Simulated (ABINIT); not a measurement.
A run of ABINIT 10.8.3 (patched build) is set up as follows.

Contents of run.abi:

```
# Datasets: one volume each
ndtset 7
scalecart1 3*0.9795861087
scalecart2 3*0.9864848297
scalecart3 3*0.9932883884
scalecart4 3*1.0000000000
scalecart5 3*1.0066227096
scalecart6 3*1.0131594038
scalecart7 3*1.0196128224

# Pseudopotentials
pp_dirpath "./"
pseudos "Rh.LDA_PW-JTH.xml, Ti.LDA_PW-JTH.xml"

# Structure
acell 3*1.0 Angstrom
rprim
     3.8220000000     0.0000000000     0.0000000000
     0.0000000000     3.8220000000     0.0000000000
     0.0000000000     0.0000000000     3.8220000000
ntypat 2
znucl 45 22
natom 4
typat 1 1 1 2
xred
     0.5000000000     0.5000000000     0.0000000000
     0.5000000000     0.0000000000     0.5000000000
     0.0000000000     0.5000000000     0.5000000000
     0.0000000000     0.0000000000     0.0000000000

# Plane-wave basis
ecut 16.0
pawecutdg 32.0

# k points
kptopt 1
ngkpt 7 7 7
nshiftk 1
shiftk 0.0 0.0 0.0

# Exchange and correlation
ixc 7

# Bands and occupations
nband 38
occopt 3
tsmear 0.05 eV

# SCF cycle
nstep 100
tolvrs 1.0e-9

# Output
iomode 3
prtwf 0
prtden 0
prteig 0
prtebands 0
```

Potentials or basis: JTH PAW LDA v2.0.

Command:

```console
$ mpirun --bind-to none -np 4 abinit run.abi > log 2>&1
```

(1) Estimate the pressure derivative of the bulk modulus.

(2) Estimate the bulk modulus.

(3) What does it give for the equilibrium volume?

Results:

(1) 5.0.

(2) 279 GPa.

(3) 13.42 Å³/atom.

Caveat: pressures at fixed basis lie under the slope of the energies.

Run time: the LDA equation of state behind this (4 atoms in its input) took 60 s (wall time) on 4 MPI ranks of AMD EPYC 9R45 (Zen 5). The host was shared with other jobs.
